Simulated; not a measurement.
# LaAs: convergence with the PAW cutoff

How much do the results for LaAs depend on the PAW cutoff?

Method: DFT, PBE, PAW with the program's default frozen-core files, scalar-relativistic.

**1. The structure to begin with**

Symmetry: Fm-3m, No. 225, cubic system. The conventional cell has a = 6.125 Å, b = 6.125 Å, c = 6.125 Å, α = 90.00°, β = 90.00°, γ = 90.00°. La (site symmetry m-3m) is surrounded by 6 As at 3.06 Å. As (site symmetry m-3m) has 6 La at 3.06 Å in its first shell of neighbours.

Coordinates:

```xyz
2
Lattice="0.0000 3.0625 3.0625 3.0625 0.0000 3.0625 3.0625 3.0625 0.0000" Properties=species:S:1:pos:R:3 pbc="T T T"
La    0.0000    0.0000    0.0000
As    3.0625    3.0625    3.0625
```

The cell comes from a crystallographic database entry that wasn't checked; take it as a given geometry, which may be far from equilibrium.

Atoms are numbered in the order of the input: La1, As2.

**2. With PAW files, cutoff 150 eV**

Contents of input.yaml:

```yaml
crystal:
  lattice:
    - [0.0, 3.0625, 3.0625]
    - [3.0625, 0.0, 3.0625]
    - [3.0625, 3.0625, 0.0]
  atoms:
    - { symbol: La, position: [0.0, 0.0, 0.0] }
    - { symbol: As, position: [0.5, 0.5, 0.5] }
kpoints:
  mp_grid: { grid: [12, 12, 12] }
scf:
  occupations: { method: fermi_dirac, width: 0.05 }
hamiltonian:
  xc: pbe
  pseudopotentials: { kind: paw }
output:
  forces: true
  stress: true
  eigenvalues: true
  efg: { contact_densities: true }
basis:
  ecutwfc: 150
```

On the command line:

```
$ dft run input.yaml --threads 1 --pin off --max-ram 2048MiB --backend cpu --events-out ev --progress --plain --runs-dir out
```

Standard output, shortened:

```text
Warning: basis.ecutwfc = 150 eV is below the records' recommended 420 eV, and the density's cutoff is lower with it unless basis.ecutrho_ratio is high enough to keep the records' density cutoff: compare with a run at a higher cutoff
La: output.efg is read without spin–orbit coupling, which moves field gradients at and beside such atoms by some per cent and up to a factor of two; PAW files take it under magnetization.noncollinear and magnetization.spin_orbit
[...]
Pseudopotentials: kind: paw
Pseudopotential: La, paw, valence charge 11, recommended cutoff 420 eV (normal)
Pseudopotential: As, paw, valence charge 15, recommended cutoff 420 eV (normal)
Functional definition: PBE
[...]
Crystal: 2 atoms, lattice volume = 57.446 Å³
Basis set: ecut = 150 eV, 259 PW (Γ), exchange–correlation on 36×36×36 points (8 copies of the dense FFT grid, shifted against one another)
Bands: 17, of which v1, the nominal top of the filled ones, is band 13 counted from 1 (12 counted from 0)
Symmetry: 48 space group operations
Space group: Fm-3m (ITA 225), of the structure as read, at distance tolerance 3.9e-5 Å
k-points: 72 of 1728
[...]
SCF iter   1: F=—  HF=-11090.585994 eV  |F-HF|=—  |Δ(HF+E_count)|=         —  Δρ=5.39e-2  dr2=8.36e-1  ethr=1.77e-3  ⟨swp⟩=4.0  Hψ=5141  notcnv=0
[...]
SCF iter   8: F=-11084.365451 eV  HF=-11084.365451 eV  |F-HF|=1.45e-9  |Δ(HF+E_count)|=   3.73e-8  Δρ=2.33e-6  dr2=4.27e-9  ethr=3.85e-10  ⟨swp⟩=3.8  Hψ=3894  notcnv=0
[...]
SCF converged after 8 iterations
Free energy (F): -11084.365451 eV
[...]
E sigma→0 (E₀):  -11084.364827 eV
Entropy (-TS):   -0.001248 eV (-0.624 meV/atom)
Fermi energy:    10.185116 eV
[...]
--- Forces (eV/Å), atoms counted from 1 ---
  atom   1  La    -0.00000000    -0.00000000     0.00000000
  atom   2  As     0.00000000    -0.00000000     0.00000000
[...]
--- Stress (GPa, compression-positive) ---
       -2.720236       0.000000       0.000000
        0.000000      -2.720236       0.000000
        0.000000      -0.000000      -2.720236
  P = ⅓ Tr σ = -2.7202 GPa (-27.202 kbar)
--- PAW observables at the nuclei: V_zz in 10²¹ V/m², potentials from the cell's mean, atoms counted from 1 ---
  atom   1  La V_zz =    -0.000000   η = 0.0000   by run symmetry: forbidden
            electrostatic potential = -9876.592018 V   contact ρ = 2247074.848027 e/Å³
  atom   2  As V_zz =    +0.000000   η = 0.0000   by run symmetry: forbidden
            electrostatic potential = -4491.858328 V   contact ρ = 235586.370575 e/Å³
--- Band table (eV; the first three rows and the last of 72) ---
  k-point 0: bands = ["-33.4609", "-33.4609", "-33.4609", "-33.0422", "-33.0422", "-22.1252", "-5.8470", "-5.8470", "-5.8470", "-0.2872", "10.3877", "10.3877", "10.3877", "11.6681", "11.6681", "11.6681", "12.5811"]
[...]
```

Run time: 1.8 s. Hardware: 1 thread of AMD EPYC 9R45 (Zen 5), shared host; peak memory 0.44 GiB.

Read from it: pressure -2.72 GPa; no gap.

**3. With PAW files, cutoff 200 eV**

input.yaml, as its differences from that of step 2:

```diff
@@ -21,2 +21,2 @@
 basis:
-  ecutwfc: 150
+  ecutwfc: 200
```

On the command line:

```
$ dft run input.yaml --threads 1 --pin off --max-ram 2048MiB --backend cpu --events-out ev --progress --plain --runs-dir out
```

Standard output, shortened:

```text
Warning: basis.ecutwfc = 200 eV is below the records' recommended 420 eV, and the density's cutoff is lower with it unless basis.ecutrho_ratio is high enough to keep the records' density cutoff: compare with a run at a higher cutoff
La: output.efg is read without spin–orbit coupling, which moves field gradients at and beside such atoms by some per cent and up to a factor of two; PAW files take it under magnetization.noncollinear and magnetization.spin_orbit
[...]
Pseudopotentials: kind: paw
Pseudopotential: La, paw, valence charge 11, recommended cutoff 420 eV (normal)
Pseudopotential: As, paw, valence charge 15, recommended cutoff 420 eV (normal)
Functional definition: PBE
[...]
Crystal: 2 atoms, lattice volume = 57.446 Å³
Basis set: ecut = 200 eV, 339 PW (Γ), exchange–correlation on 40×40×40 points (8 copies of the dense FFT grid, shifted against one another)
Bands: 17, of which v1, the nominal top of the filled ones, is band 13 counted from 1 (12 counted from 0)
[...]
Entropy (-TS):   -0.001355 eV (-0.678 meV/atom)
Fermi energy:    10.228431 eV
[...]
--- Forces (eV/Å), atoms counted from 1 ---
  atom   1  La    -0.00000000    -0.00000000    -0.00000000
  atom   2  As     0.00000000    -0.00000000     0.00000000
[...]
--- Stress (GPa, compression-positive) ---
        1.767504      -0.000000      -0.000000
       -0.000000       1.767504       0.000000
       -0.000000       0.000000       1.767504
  P = ⅓ Tr σ = 1.7675 GPa (17.675 kbar)
--- PAW observables at the nuclei: V_zz in 10²¹ V/m², potentials from the cell's mean, atoms counted from 1 ---
  atom   1  La V_zz =    -0.000000   η = 0.0000   by run symmetry: forbidden
            electrostatic potential = -9875.401208 V   contact ρ = 2247078.226584 e/Å³
  atom   2  As V_zz =    +0.000000   η = 0.0000   by run symmetry: forbidden
            electrostatic potential = -4508.205550 V   contact ρ = 235511.772972 e/Å³
--- Band table (eV; the first three rows and the last of 72) ---
  k-point 0: bands = ["-27.4077", "-27.4077", "-27.4077", "-27.3483", "-27.3483", "-22.0707", "-5.5987", "-5.5987", "-5.5987", "0.1184", "10.4252", "10.4252", "10.4252", "11.7394", "11.7394", "11.7394", "12.6661"]
[...]
```

Run time: 2.1 s. Hardware: 1 thread of AMD EPYC 9R45 (Zen 5), shared host; peak memory 0.47 GiB.

Read from it: pressure 1.77 GPa; no gap.

**4. With PAW files, cutoff 300 eV**

input.yaml, as its differences from that of step 3:

```diff
@@ -20,3 +20,7 @@
   efg: { contact_densities: true }
+  write_density: true
+  write_potential: true
+  elf: true
+  volumetric_format: npy
 basis:
-  ecutwfc: 200
+  ecutwfc: 300
```

On the command line:

```
$ dft run input.yaml --threads 1 --pin off --max-ram 2048MiB --backend cpu --events-out ev --progress --plain --runs-dir out
```

Standard output, shortened:

```text
Warning: basis.ecutwfc = 300 eV is below the records' recommended 420 eV, and the density's cutoff is lower with it unless basis.ecutrho_ratio is high enough to keep the records' density cutoff: compare with a run at a higher cutoff
La: output.efg is read without spin–orbit coupling, which moves field gradients at and beside such atoms by some per cent and up to a factor of two; PAW files take it under magnetization.noncollinear and magnetization.spin_orbit
[...]
Pseudopotentials: kind: paw
Pseudopotential: La, paw, valence charge 11, recommended cutoff 420 eV (normal)
Pseudopotential: As, paw, valence charge 15, recommended cutoff 420 eV (normal)
Functional definition: PBE
[...]
Crystal: 2 atoms, lattice volume = 57.446 Å³
Basis set: ecut = 300 eV, 645 PW (Γ), exchange–correlation on 50×50×50 points (8 copies of the dense FFT grid, shifted against one another)
Bands: 17, of which v1, the nominal top of the filled ones, is band 13 counted from 1 (12 counted from 0)
[...]
Entropy (-TS):   -0.001325 eV (-0.662 meV/atom)
Fermi energy:    10.145565 eV
[...]
--- Forces (eV/Å), atoms counted from 1 ---
  atom   1  La    -0.00000000     0.00000000    -0.00000000
  atom   2  As     0.00000000    -0.00000000    -0.00000000
[...]
--- Stress (GPa, compression-positive) ---
        2.405611      -0.000000      -0.000000
       -0.000000       2.405611      -0.000000
        0.000000      -0.000000       2.405611
  P = ⅓ Tr σ = 2.4056 GPa (24.056 kbar)
--- PAW observables at the nuclei: V_zz in 10²¹ V/m², potentials from the cell's mean, atoms counted from 1 ---
  atom   1  La V_zz =    -0.000000   η = 0.0000   by run symmetry: forbidden
            electrostatic potential = -9875.198622 V   contact ρ = 2247071.890266 e/Å³
  atom   2  As V_zz =    -0.000000   η = 0.0000   by run symmetry: forbidden
            electrostatic potential = -4518.322305 V   contact ρ = 235493.541303 e/Å³
--- Band table (eV; the first three rows and the last of 72) ---
  k-point 0: bands = ["-23.9750", "-23.9750", "-23.9599", "-23.9599", "-23.9599", "-21.8783", "-5.4292", "-5.4292", "-5.4292", "0.2283", "10.2386", "10.2386", "10.2386", "11.7955", "11.7955", "11.7955", "12.5416"]
[...]
```

Run time: 2.3 s. Hardware: 1 thread of AMD EPYC 9R45 (Zen 5), shared host; peak memory 0.48 GiB.

Read from it: pressure 2.41 GPa; no gap.

**5. With PAW files, cutoff 500 eV**

input.yaml, as its differences from that of step 4:

```diff
@@ -25,2 +25,2 @@
 basis:
-  ecutwfc: 300
+  ecutwfc: 500
```

On the command line:

```
$ dft run input.yaml --threads 1 --pin off --max-ram 2048MiB --backend cpu --events-out ev --progress --plain --runs-dir out
```

Standard output, shortened:

```text
La: output.efg is read without spin–orbit coupling, which moves field gradients at and beside such atoms by some per cent and up to a factor of two; PAW files take it under magnetization.noncollinear and magnetization.spin_orbit
[...]
Pseudopotentials: kind: paw
Pseudopotential: La, paw, valence charge 11, recommended cutoff 420 eV (normal)
Pseudopotential: As, paw, valence charge 15, recommended cutoff 420 eV (normal)
Functional definition: PBE
[...]
Crystal: 2 atoms, lattice volume = 57.446 Å³
Basis set: ecut = 500 eV, 1459 PW (Γ), exchange–correlation on 64×64×64 points (8 copies of the dense FFT grid, shifted against one another)
Bands: 17, of which v1, the nominal top of the filled ones, is band 13 counted from 1 (12 counted from 0)
Symmetry: 48 space group operations
Space group: Fm-3m (ITA 225), of the structure as read, at distance tolerance 3.9e-5 Å
k-points: 72 of 1728
[...]
  atom   1  La    -0.00000000    -0.00000000    -0.00000000
  atom   2  As     0.00000000    -0.00000000    -0.00000000
[...]
--- Stress (GPa, compression-positive) ---
        2.351925       0.000000       0.000000
        0.000000       2.351925       0.000000
       -0.000000      -0.000000       2.351925
  P = ⅓ Tr σ = 2.3519 GPa (23.519 kbar)
--- PAW observables at the nuclei: V_zz in 10²¹ V/m², potentials from the cell's mean, atoms counted from 1 ---
  atom   1  La V_zz =    +0.000000   η = 0.0000   by run symmetry: forbidden
            electrostatic potential = -9875.215112 V   contact ρ = 2247071.366727 e/Å³
  atom   2  As V_zz =    -0.000000   η = 0.0000   by run symmetry: forbidden
            electrostatic potential = -4518.675019 V   contact ρ = 235493.499387 e/Å³
--- Band table (eV; the first three rows and the last of 72) ---
  k-point 0: bands = ["-23.8446", "-23.8446", "-23.8329", "-23.8329", "-23.8329", "-21.8664", "-5.4252", "-5.4252", "-5.4252", "0.2294", "10.2340", "10.2340", "10.2340", "11.7936", "11.7936", "11.7936", "12.5174"]
[...]
```

It took 3.1 s on 1 thread of AMD EPYC 9R45 (Zen 5), shared host; peak memory 0.52 GiB.

Result: pressure 2.35 GPa; no gap.

**6. With PAW files, cutoff 600 eV**

input.yaml, as its differences from that of step 5:

```diff
@@ -25,2 +25,2 @@
 basis:
-  ecutwfc: 500
+  ecutwfc: 600
```

On the command line:

```
$ dft run input.yaml --threads 1 --pin off --max-ram 2048MiB --backend cpu --events-out ev --progress --plain --runs-dir out
```

Standard output, shortened:

```text
La: output.efg is read without spin–orbit coupling, which moves field gradients at and beside such atoms by some per cent and up to a factor of two; PAW files take it under magnetization.noncollinear and magnetization.spin_orbit
[...]
Pseudopotentials: kind: paw
Pseudopotential: La, paw, valence charge 11, recommended cutoff 420 eV (normal)
Pseudopotential: As, paw, valence charge 15, recommended cutoff 420 eV (normal)
Functional definition: PBE
[...]
Crystal: 2 atoms, lattice volume = 57.446 Å³
Basis set: ecut = 600 eV, 1917 PW (Γ), exchange–correlation on 72×72×72 points (8 copies of the dense FFT grid, shifted against one another)
Bands: 17, of which v1, the nominal top of the filled ones, is band 13 counted from 1 (12 counted from 0)
Symmetry: 48 space group operations
Space group: Fm-3m (ITA 225), of the structure as read, at distance tolerance 3.9e-5 Å
k-points: 72 of 1728
[...]
  atom   1  La    -0.00000000     0.00000000     0.00000000
  atom   2  As     0.00000000    -0.00000000    -0.00000000
[...]
--- Stress (GPa, compression-positive) ---
        2.351798       0.000000      -0.000000
       -0.000000       2.351798       0.000000
        0.000000       0.000000       2.351798
  P = ⅓ Tr σ = 2.3518 GPa (23.518 kbar)
--- PAW observables at the nuclei: V_zz in 10²¹ V/m², potentials from the cell's mean, atoms counted from 1 ---
  atom   1  La V_zz =    +0.000000   η = 0.0000   by run symmetry: forbidden
            electrostatic potential = -9875.214566 V   contact ρ = 2247071.366191 e/Å³
  atom   2  As V_zz =    +0.000000   η = 0.0000   by run symmetry: forbidden
            electrostatic potential = -4518.675782 V   contact ρ = 235493.499350 e/Å³
--- Band table (eV; the first three rows and the last of 72) ---
  k-point 0: bands = ["-23.8449", "-23.8449", "-23.8332", "-23.8332", "-23.8332", "-21.8664", "-5.4251", "-5.4251", "-5.4251", "0.2293", "10.2339", "10.2339", "10.2339", "11.7935", "11.7935", "11.7935", "12.5173"]
[...]
```

Wall time 3.5 s (1 thread of AMD EPYC 9R45 (Zen 5), shared host); peak memory 0.54 GiB.

In short: pressure 2.35 GPa; no gap.

**7. All runs together**

| cutoff (eV) | energy from the last row (meV/atom) | pressure (GPa) | SCF cycles, by the record's count | time |
| --- | --- | --- | --- | --- |
| 150 | 12493.10 | -2.72 | 8 | 1.8 s |
| 200 | 2816.65 | 1.77 | 8 | 2.1 s |
| 300 | 49.33 | 2.41 | 6 | 2.3 s |
| 500 | 0.11 | 2.35 | 6 | 3.1 s |
| 600 | 0.00 | 2.35 | 6 | 3.5 s |

Energies are those extrapolated to zero smearing.

**8. Summary of results**

```
                             quantity              value
energy error of the loosest run (PAW)   12493.1 meV/atom
               within 1 meV/atom from      cutoff 500 eV
    pressure, lowest to highest (PAW)  -2.72 to 2.41 GPa
```

What this shows: At the loosest setting in the table the energy misses the tightest run by 12493.1 meV/atom; from cutoff 500 eV on, all lie within 1 meV/atom of it. The energy falls at every step, as a growing basis should make it. The pressure spans 5.13 GPa (PAW). Spin-orbit coupling is left out, though the cell holds La; in elements this heavy it can shift bands and gaps by tenths of an eV.
